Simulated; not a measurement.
# TiAs under changes of volume

One of the cells (17.663 Å³/atom); the others are scaled copies at fixed shape and fractional positions:

```
As Ti
1.0
     3.68019    0.00000    0.00000
    -1.84009    3.18714    0.00000
     0.00000    0.00000    6.02367
As Ti
2 2
Direct
  0.33333 0.66667 0.25000
  0.66667 0.33333 0.75000
  0.00000 0.00000 0.00000
  0.00000 0.00000 0.50000
```

The cell is a database's computed one.

| Property | Result |
| --- | --- |
| Program | unnamed code |
| Functional | PBE |
| Potentials or basis | built-in PAW |
| Cutoff | 420 eV (not typed: the program's choice for these potentials) |
| k mesh | 8 × 8 × 5 |
| Occupations | fermi-dirac, width 0.05 eV |
| Spin | no spin polarisation |

| volume (Å³/atom) | energy over the lowest point (meV/atom) | pressure (GPa) |
| --- | --- | --- |
| 16.603 | 34.15 | 9.7 |
| 16.957 | 16.32 | 6.6 |
| 17.310 | ? | ? |
| 17.663 | 0.00 | 1.1 |
| 18.017 | 0.24 | -1.2 |
| 18.370 | 5.35 | -3.3 |
| 18.723 | 14.84 | -5.2 |

Q: What does the run at 17.310 Å³/atom give?

A: Energy over the lowest point 5.16 meV/atom; pressure 3.7 GPa.

Worked out: A Birch-Murnaghan fit of order 3 (a polynomial in V^(-2/3)) to the other rows has its minimum at 17.82 Å³/atom with B0 = V·E''(V) = 118 GPa and B' = 4.2 at fixed shape and positions, which overstates the stiffness. It gives 5.17 meV/atom at 17.310 Å³/atom, against the run's 5.16, and -dE/dV = 3.7 GPa, against 3.7.

Energies are extrapolated to zero smearing.

Time and hardware: 7 timed runs behind this (PBE single point; inputs of 4 atoms) needed 2.7 to 4.5 s of wall time each (median 3.5 s), on one thread of Intel Xeon at 2.3 GHz. Launch command: `dft run input.yaml --threads 1 --pin off --max-ram 3584MiB --backend cpu --events-out ev --progress --plain --runs-dir out`. The hosts were shared with other jobs. The program was a development build.
